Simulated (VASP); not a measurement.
A run of VASP 6.6.1 is set up as follows.

INCAR

```
SYSTEM = CdHgTe2
PREC = Accurate
ENCUT = 520
EDIFF = 1E-7
ISMEAR = 0
SIGMA = 0.1
LREAL = .FALSE.
LASPH = .TRUE.
NELM = 80
ALGO = Normal
ISIF = 2
LWAVE = .FALSE.
LCHARG = .FALSE.
GGA = PE
NBANDS = 26
```

KPOINTS

```
Automatic mesh
0
Gamma
  3 1 2
  0.25 0.25 0.25
```

File POSCAR:

```
CdHgTe2
1.0
    2.3236307016      1.3415488110      7.5833531998
   -2.3236307016      1.3415488110      7.5833531998
    0.0000000000     -2.6830976221      7.5833531998
Cd Hg Te
1 1 2
Direct
    0.9998265300      0.9998265300      0.9998265300
    0.5000090800      0.5000090800      0.5000090800
    0.1248188400      0.1248188400      0.1248188400
    0.6253455500      0.6253455500      0.6253455500
```

Potentials or basis: VASP PAW PBE potentials, release 64 (Cd, Hg, Te).

Launch:

```bash
$ cat potpaw_PBE.64/Cd/POTCAR potpaw_PBE.64/Hg/POTCAR potpaw_PBE.64/Te/POTCAR > POTCAR
$ mpirun -np 1 vasp_std > vasp.out
```

What does it give for the pressure?

0.9 GPa.

Predict the band gap on the k mesh.

1.83 eV, direct.

Forces on the atoms (eV/Å):
```
Cd   0.000  0.000 -0.030
Hg   0.000  0.000 -0.036
Te   0.000  0.000  0.024
Te   0.000  0.000  0.042
```

Caveat: the k mesh is coarse (spacing up to 1.59 Å⁻¹), so the values aren't converged; spin-orbit coupling is left out, which moves the levels of the heavy elements. A k mesh can miss the band edges.

Cost: the PBE single point behind this (4 atoms in its input) needed 62 s of wall time on one MPI rank of Intel Xeon Platinum 8488C (Sapphire Rapids). The host was shared, so the time is rough.
